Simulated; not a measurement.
# AlGaN2 (P3m1): further runs, part 2 of 2

The steps go on from the part before.

## 4. Single point, LDA, 10.48 Å³/atom (volume scaled by 0.96)

The input, input.yaml:

```yaml
crystal:
  lattice:
    - [3.1027736136, 0.0, 0.0]
    - [-1.5513868068, 2.6870807715, 0.0]
    - [0.0, 0.0, 5.0280083434]
  atoms:
    - { symbol: Ga, position: [0.6666666667, 0.3333333333, 0.49717421] }
    - { symbol: Al, position: [0.0, 0.0, 0.99926377] }
    - { symbol: "N", position: [0.0, 0.0, 0.62815839] }
    - { symbol: "N", position: [0.6666666667, 0.3333333333, 0.11180364] }
hamiltonian:
  xc: lda
  pseudopotentials: { kind: paw }
kpoints:
  mp_grid: { grid: [10, 10, 5] }
scf:
  occupations: { method: fermi_dirac, width: 0.05 }
output:
  forces: true
  stress: true
  eigenvalues: true
```

Launch:

```console
> dft run input.yaml --threads 2 --pin off --max-ram 5632MiB --backend cpu --events-out ev --progress --plain --runs-dir out
```

Wall time 3.6 s (2 threads of Arm Neoverse N1, shared host); peak memory 0.34 GiB.

Results (log left out):

- Free energy: -4971.9142 eV
- Pressure: 3.3 GPa
- Largest force: 0.176 eV/Å
- Band gap on the k mesh: 3.19 eV, direct

Caveat: odd divisions of the mesh miss points on the zone boundary, where band edges often lie, so the gap on the mesh can be too wide; the pressure holds a Pulay correction of +0.7 GPa for the finite cutoff; the PAW data sets come from PBE, with cores solved anew for the run's functional, which leaves a small shift of forces and pressure.

## 5. Single point, LDA, 10.70 Å³/atom (volume scaled by 0.98)

Edit input.yaml of step 4 so:

```diff
@@ -2,5 +2,5 @@
   lattice:
-    - [3.1027736136, 0.0, 0.0]
-    - [-1.5513868068, 2.6870807715, 0.0]
-    - [0.0, 0.0, 5.0280083434]
+    - [3.1241727286, 0.0, 0.0]
+    - [-1.5620863642, 2.7056129487, 0.0]
+    - [0.0, 0.0, 5.0626853588]
   atoms:
```

Launch:

```console
> dft run input.yaml --threads 2 --pin off --max-ram 5632MiB --backend cpu --events-out ev --progress --plain --runs-dir out
```

Run time: 3.5 s. Hardware: 2 threads of Arm Neoverse N1, shared host; peak memory 0.34 GiB.

The run converged. Its results:

```
Free energy            : -4971.9201 eV
Pressure               : -1.1 GPa
Largest force          : 0.178 eV/Å
Band gap on the k mesh : 3.04 eV, direct
```

Caveat: odd divisions of the mesh miss points on the zone boundary, where band edges often lie, so the gap on the mesh can be too wide; the pressure holds a Pulay correction of +0.7 GPa for the finite cutoff; the PAW data sets come from PBE, with cores solved anew for the run's functional, which leaves a small shift of forces and pressure.

## 6. Single point, LDA, 10.92 Å³/atom

Edit input.yaml of step 5 so:

```diff
@@ -2,5 +2,5 @@
   lattice:
-    - [3.1241727286, 0.0, 0.0]
-    - [-1.5620863642, 2.7056129487, 0.0]
-    - [0.0, 0.0, 5.0626853588]
+    - [3.1452826441, 0.0, 0.0]
+    - [-1.572641322, 2.7238946718, 0.0]
+    - [0.0, 0.0, 5.09689373]
   atoms:
```

Potentials or basis: built-in PAW.

Launch:

```console
> dft run input.yaml --threads 2 --pin off --max-ram 5632MiB --backend cpu --events-out ev --progress --plain --runs-dir out
```

Run time: 3.5 s. Hardware: 2 threads of Arm Neoverse N1, shared host; peak memory 0.34 GiB.

The run converged. Its results:

| Item | Value |
| --- | --- |
| Free energy | -4971.9035 eV |
| Pressure | -5.0 GPa |
| Largest force | 0.178 eV/Å |
| Band gap on the k mesh | 2.89 eV, direct |

Caveat: odd divisions of the mesh miss points on the zone boundary, where band edges often lie, so the gap on the mesh can be too wide; the pressure holds a Pulay correction of +0.7 GPa for the finite cutoff; the PAW data sets come from PBE, with cores solved anew for the run's functional, which leaves a small shift of forces and pressure.

## 7. Single point, LDA, 11.14 Å³/atom (volume scaled by 1.02)

Edit input.yaml of step 6 so:

```diff
@@ -2,5 +2,5 @@
   lattice:
-    - [3.1452826441, 0.0, 0.0]
-    - [-1.572641322, 2.7238946718, 0.0]
-    - [0.0, 0.0, 5.09689373]
+    - [3.1661129375, 0.0, 0.0]
+    - [-1.5830564687, 2.7419342351, 0.0]
+    - [0.0, 0.0, 5.1306489768]
   atoms:
```

Launch:

```console
> dft run input.yaml --threads 2 --pin off --max-ram 5632MiB --backend cpu --events-out ev --progress --plain --runs-dir out
```

Run time: 4 s. Hardware: 2 threads of Arm Neoverse N1, shared host; peak memory 0.34 GiB.

Results (log left out):

| Item | Value |
| --- | --- |
| Free energy | -4971.8663 eV |
| Pressure | -8.5 GPa |
| Largest force | 0.176 eV/Å |
| Band gap on the k mesh | 2.75 eV, direct |

Caveat: odd divisions of the mesh miss points on the zone boundary, where band edges often lie, so the gap on the mesh can be too wide; the pressure holds a Pulay correction of +0.6 GPa for the finite cutoff; the PAW data sets come from PBE, with cores solved anew for the run's functional, which leaves a small shift of forces and pressure.

## 8. Single point, LDA, 11.35 Å³/atom (volume scaled by 1.04)

Edit input.yaml of step 7 so:

```diff
@@ -2,5 +2,5 @@
   lattice:
-    - [3.1661129375, 0.0, 0.0]
-    - [-1.5830564687, 2.7419342351, 0.0]
-    - [0.0, 0.0, 5.1306489768]
+    - [3.1866726885, 0.0, 0.0]
+    - [-1.5933363442, 2.7597395017, 0.0]
+    - [0.0, 0.0, 5.1639658128]
   atoms:
```

Launch:

```console
> dft run input.yaml --threads 2 --pin off --max-ram 5632MiB --backend cpu --events-out ev --progress --plain --runs-dir out
```

Wall time 3.7 s (2 threads of Arm Neoverse N1, shared host); peak memory 0.34 GiB.

The run converged. Its results:

- Free energy: -4971.8111 eV
- Pressure: -11.7 GPa
- Largest force: 0.174 eV/Å
- Band gap on the k mesh: 2.60 eV, direct

Caveat: odd divisions of the mesh miss points on the zone boundary, where band edges often lie, so the gap on the mesh can be too wide; the pressure holds a Pulay correction of +0.6 GPa for the finite cutoff; the PAW data sets come from PBE, with cores solved anew for the run's functional, which leaves a small shift of forces and pressure.

## 9. Single point, LDA, 11.57 Å³/atom (volume scaled by 1.06)

Edit input.yaml of step 8 so:

```diff
@@ -2,5 +2,5 @@
   lattice:
-    - [3.1866726885, 0.0, 0.0]
-    - [-1.5933363442, 2.7597395017, 0.0]
-    - [0.0, 0.0, 5.1639658128]
+    - [3.2069705141, 0.0, 0.0]
+    - [-1.603485257, 2.7773179343, 0.0]
+    - [0.0, 0.0, 5.1968582016]
   atoms:
@@ -21 +21,5 @@
   eigenvalues: true
+  write_density: true
+  write_potential: true
+  elf: true
+  volumetric_format: npy
```

Potentials or basis: built-in PAW.

Launch:

```console
> dft run input.yaml --threads 2 --pin off --max-ram 5632MiB --backend cpu --events-out ev --progress --plain --runs-dir out
```

Run time: 5.7 s. Hardware: 2 threads of Arm Neoverse N1, shared host; peak memory 0.35 GiB.

It converged, with:

```yaml
Free_energy: -4971.7393 eV
Pressure: -14.6 GPa
Largest_force: 0.170 eV/Å
Band_gap_on_the_k_mesh: 2.47 eV, direct
```

Caveat: odd divisions of the mesh miss points on the zone boundary, where band edges often lie, so the gap on the mesh can be too wide; the pressure holds a Pulay correction of +0.6 GPa for the finite cutoff; the PAW data sets come from PBE, with cores solved anew for the run's functional, which leaves a small shift of forces and pressure.

## 10. Equation of state, LDA

No new run: the results of the series are fitted here.

What came out:

* Equilibrium volume: 10.64 Å³/atom
* Bulk modulus at fixed shape and positions: 207 GPa
* Pressure derivative of the bulk modulus: 4.1

Energy against volume, from the lowest point:
```csv
volume (Å³/atom),energy (meV/atom)
10.262,9.19
10.480,1.46
10.698,0.00
10.917,4.14
11.135,13.44
11.353,27.24
11.572,45.19
```

Caveat: the cell was scaled at fixed shape and fractional positions, which overstates the stiffness of a crystal with free parameters, most of all of layers and chains.

## 11. Band structure, r2SCAN

The input, input.yaml:

```yaml
crystal:
  lattice:
    - [3.1452826441, 0.0, 0.0]
    - [-1.572641322, 2.7238946718, 0.0]
    - [0.0, 0.0, 5.09689373]
  atoms:
    - { symbol: Ga, position: [0.6666666667, 0.3333333333, 0.49717421] }
    - { symbol: Al, position: [0.0, 0.0, 0.99926377] }
    - { symbol: "N", position: [0.0, 0.0, 0.62815839] }
    - { symbol: "N", position: [0.6666666667, 0.3333333333, 0.11180364] }
hamiltonian:
  xc: r2scan
  pseudopotentials: { kind: paw }
kpoints:
  mp_grid: { grid: [10, 10, 5] }
  band_path:
    path:
      - [[0.0, 0.0, 0.0], [0.5, 0.0, 0.0], [0.3333333333, 0.3333333333, 0.0], [0.0, 0.0, 0.0], [0.0, 0.0, 0.5], [0.5, 0.0, 0.5], [0.3333333333, 0.3333333333, 0.5], [0.0, 0.0, 0.5]]
      - [[0.5, 0.0, 0.5], [0.5, 0.0, 0.0]]
      - [[0.3333333333, 0.3333333333, 0.0], [0.3333333333, 0.3333333333, 0.5]]
    npoints: 14
scf:
  occupations: { method: fermi_dirac, width: 0.05 }
  n_extra_bands: 10
output:
  forces: true
  stress: true
  eigenvalues: true
  fatbands: false
```

Launch:

```console
> dft run input.yaml --threads 2 --pin off --max-ram 5632MiB --backend cpu --events-out ev --progress --plain --runs-dir out
```

Run time: 19 s. Hardware: 2 threads of Arm Neoverse N1, shared host; peak memory 0.45 GiB.

The run converged. Its results:

```
Free energy             : -5104.8408 eV
Pressure                : -0.4 GPa
Largest force           : 0.081 eV/Å
Band gap on the k mesh  : 3.37 eV, direct
Band gap along the path : 3.37 eV, direct
```

Forces on the atoms (eV/Å):
```
Ga   0.000  0.000  0.020
Al   0.000  0.000  0.009
N    0.000  0.000 -0.081
N    0.000  0.000  0.052
```

Stress tensor (GPa, compression positive):
```
-0.44  0.00  0.00
 0.00 -0.44  0.00
 0.00  0.00 -0.33
```

Levels at the corners of the path, in eV from the valence-band top:
```tsv
point	band 11	band 12	band 13	band 14	band 15	band 16
Γ	-0.14	0.00	0.00	3.37	6.24	10.53
M	-2.53	-2.12	-0.90	5.86	6.40	7.45
K	-2.94	-2.72	-2.69	5.53	9.00	9.02
Γ	-0.14	0.00	0.00	3.37	6.24	10.53
A	-0.98	-0.21	-0.21	5.47	6.30	9.76
L	-1.91	-1.68	-1.47	5.12	5.63	8.50
H	-4.03	-1.36	-1.13	7.21	7.59	7.95
A	-0.98	-0.21	-0.21	5.47	6.30	9.76
L	-1.91	-1.68	-1.47	5.12	5.63	8.50
M	-2.53	-2.12	-0.90	5.86	6.40	7.45
K	-2.94	-2.72	-2.69	5.53	9.00	9.02
H	-4.03	-1.36	-1.13	7.21	7.59	7.95
```

Caveat: the PAW data sets come from PBE, with cores solved anew for the run's functional, which leaves a small shift of forces and pressure.

## 12. Overview

```tsv
task	level	cutoff (eV)	points for each segment of the path	gap on the mesh (eV)	pressure (GPa)	largest force (eV/Å)
band structure	LDA	420	14	2.89	-5.0	0.18
equation of state	LDA	420	-	-	-	-
band structure	r2SCAN	500	14	3.37	-0.4	0.08
```

Alike in all rows: potentials or basis built-in PAW; no spin polarisation; cell as given; k mesh 10 × 10 × 5; smearing fermi-dirac 0.05 eV.

Caveats: the PAW data sets come from PBE, with cores solved anew for the run's functional, which leaves a small shift of forces and pressure (some runs); the cell was scaled at fixed shape and fractional positions, which overstates the stiffness of a crystal with free parameters, most of all of layers and chains (some runs).

Total energies depend on the potentials used, so only differences within one code and one set of settings carry meaning.
